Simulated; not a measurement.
Crystal: TiAs.

```
As Ti
1.0
     3.68019    0.00000    0.00000
    -1.84009    3.18714    0.00000
     0.00000    0.00000    6.02367
As Ti
2 2
Direct
  0.33333 0.66667 0.25000
  0.66667 0.33333 0.75000
  0.00000 0.00000 0.00000
  0.00000 0.00000 0.50000
```

The cell is a database's computed one.

| Item | Value |
| --- | --- |
| Program | unnamed code |
| Task | single point |
| Functional | PBEsol |
| Potentials or basis | all-electron LAPW, scalar-relativistic |
| Cutoff | 265 eV (chosen from the basis error) |
| Basis error allowed | 0.001 eV/atom |
| k mesh | 8 × 8 × 5 |
| Occupations | fermi-dirac, width 0.05 eV |
| Spin | no spin polarisation |

On this cell: pressure -3.5 GPa; largest force under 0.003 eV/Å; band gap on the k mesh none (metal or under the smearing width).

The same run follows on a disturbed copy (atoms moved at random, drawn with an rms of 0.05 Å):

```xyz
4
Lattice="3.6802 0.0000 0.0000 -1.8401 3.1871 0.0000 0.0000 0.0000 6.0237" Properties=species:S:1:pos:R:3 pbc="T T T"
As    0.0400    2.1339    1.4846
As    1.8641    1.1089    4.5370
Ti   -0.0194   -0.0221   -0.0149
Ti    0.0015    0.0215    2.9072
```

Task: What does the disturbed cell give?

Result: The energy (extrapolated to zero smearing) moves by +20.0 meV/atom; pressure -2.9 GPa; largest force 0.951 eV/Å; band gap on the k mesh none (metal or under the smearing width).

Forces in eV/Å, atoms in the order of the input:
```
As  -0.425 -0.051 -0.178
As  -0.186 -0.390 -0.630
Ti   0.405  0.462 -0.120
Ti   0.206 -0.022  0.928
```

Stress tensor (GPa, compression positive):
```
-3.93  0.47  0.06
 0.47 -2.88  0.15
 0.06  0.15 -1.95
```

Run times: of two timed runs behind this (PBEsol single point; inputs of 4 atoms), the shorter took 12 s of wall time and the longer 2.3 min, on 2 threads of Arm Neoverse V2. Launch command: `dft run input.yaml --threads 2 --pin off --max-ram 8192MiB --backend cpu --events-out ev --progress --plain --runs-dir out`. The hosts were shared, and the program was a development build.
